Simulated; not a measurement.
Input of a run:

File input.yaml:

```yaml
crystal:
  lattice:
    - [5.4109, 0.0, 0.0]
    - [0.0, 3.7488, 0.0]
    - [-1.2294209091, 0.0, 9.3636349901]
  atoms:
    - { symbol: Zr, position: [0.715, 0.75, 0.344] }
    - { symbol: Zr, position: [0.285, 0.25, 0.656] }
    - { symbol: Se, position: [0.112, 0.75, 0.831] }
    - { symbol: Se, position: [0.888, 0.25, 0.169] }
    - { symbol: Se, position: [0.544, 0.75, 0.826] }
    - { symbol: Se, position: [0.456, 0.25, 0.174] }
    - { symbol: Se, position: [0.238, 0.75, 0.446] }
    - { symbol: Se, position: [0.762, 0.25, 0.554] }
hamiltonian:
  xc: pbesol
  pseudopotentials: { kind: paw }
  dispersion: d3bj
kpoints:
  mp_grid: { grid: [5, 7, 3] }
scf:
  occupations: { method: fermi_dirac, width: 0.05 }
output:
  forces: true
  stress: true
  eigenvalues: true
relax:
  f_tol: 0.01
  max_steps: 40
  cell: { stress_tol: 0.05 }
```

Potentials or basis: built-in PAW.

Launch:

```bash
$ dft run input.yaml --threads 4 --pin off --max-ram 11264MiB --backend cpu --events-out ev --progress --plain --runs-dir out
```

Question: What does it give for the relaxed volume?

Answer: 21.57 Å³/atom.

Question: Predict the relaxed cell.

Answer: a = 5.213 Å, b = 3.669 Å, c = 9.097 Å, α = 90.00°, β = 97.37°, γ = 90.00°.

Question: What does it give for the space group after relaxing (to 0.05 Å)?

Answer: P2_1/m (No. 11).

Final structure:
```
Zr Se
1.0
     5.21256    0.00000    0.00501
     0.00000    3.66880    0.00000
    -1.17568    0.00000    9.02088
Zr Se
2 6
Direct
  0.71281 0.75000 0.33455
  0.28719 0.25000 0.66545
  0.10726 0.75000 0.84885
  0.89274 0.25000 0.15115
  0.56541 0.75000 0.83265
  0.43459 0.25000 0.16735
  0.23638 0.75000 0.44338
  0.76362 0.25000 0.55662
```

Caveat: the PAW data sets come from PBE, with cores solved anew for the run's functional, which leaves a small shift of forces and pressure.

The PBEsol+D3(BJ) cell relaxation behind this (8 atoms in its input) needed 69 s of wall time on 4 threads of Arm Neoverse V2, with a peak memory of 0.83 GiB. The host was shared, and the program was a development build.
